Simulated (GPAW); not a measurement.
Crystal: HfC.

```xyz
2
Lattice="0.0000 2.3250 2.3250 2.3250 0.0000 2.3250 2.3250 2.3250 0.0000" Properties=species:S:1:pos:R:3 pbc="T T T"
Hf    2.3250    2.3250    2.3250
C     0.0000    0.0000    0.0000
```

* Program: GPAW 26.7.0
* Task: relaxation of cell and atoms
* Functional: BLYP
* Potentials or basis: PAW data sets generated in the run's folder for this functional
* Cutoff: 800 eV
* Basis: pw
* k mesh: 10 × 10 × 10
* Occupations: fermi-dirac, width 0.05 eV
* Spin: no spin polarisation

At the start: pressure 7.5 GPa; volume 12.57 Å³/atom.

Question: Where does the relaxation end?

Answer: Over 3 steps the energy falls by 9.5 meV/atom and the volume is 12.96 Å³/atom (+3.1 %); space group Fm-3m (No. 225, to 0.05 Å).

The path:
```csv
step,energy change (eV),largest force (eV/Å),pressure (GPa),volume (Å³)
1,0.0000,0.0000,7.46,25.14
2,-0.0120,0.0000,4.35,25.45
3,-0.0190,0.0000,0.13,25.92
```

Final structure:
```yaml
crystal:
  lattice:
    - [0.00000, 2.34887, 2.34887]
    - [2.34887, 0.00000, 2.34887]
    - [2.34887, 2.34887, 0.00000]
  atoms:
    - { symbol: Hf, position: [0.50000, 0.50000, 0.50000] }
    - { symbol: C, position: [0.00000, 0.00000, 0.00000] }
```

Caveat: the real-space grid changes only in steps as the cell moves.

The BLYP cell relaxation behind this (2 atoms in its input) took 48 s on one thread of Intel Xeon Platinum 8488C (Sapphire Rapids). The host was shared, so the time is rough.
